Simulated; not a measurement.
The system is TiB2.

```
Ti B
1.0
     3.02920    0.00000    0.00000
    -1.51460    2.62336    0.00000
     0.00000    0.00000    3.22840
Ti B
1 2
Direct
  0.00000 0.00000 0.00000
  0.66667 0.33333 0.50000
  0.33333 0.66667 0.50000
```

Base run:

- Program: an electronic-structure code
- Functional: LDA
- Potentials or basis: all-electron LAPW, scalar-relativistic
- Cutoff: 285 eV (chosen from the basis error)
- Basis error allowed: 0.002 eV/atom
- k mesh: 10 × 10 × 8
- Occupations: fermi-dirac, width 0.05 eV
- Spin: no spin polarisation

Its results: pressure -11.2 GPa.

Q: After a change of settings the same cell gave: pressure -5.1 GPa. Which change was it?
A. functional from LDA to r2SCAN
B. functional from LDA to PBEsol
C. functional from LDA to PBE

A: B.

PBEsol binds less tightly than LDA, so the same cell stands under more pressure.

Cost: 4 timed runs behind this (inputs of 3 atoms) took 4.3 to 5.6 s of wall time each, on 2 threads of Arm Neoverse V1 or Arm Neoverse V2. The hosts were shared with other jobs. The program was a development build.
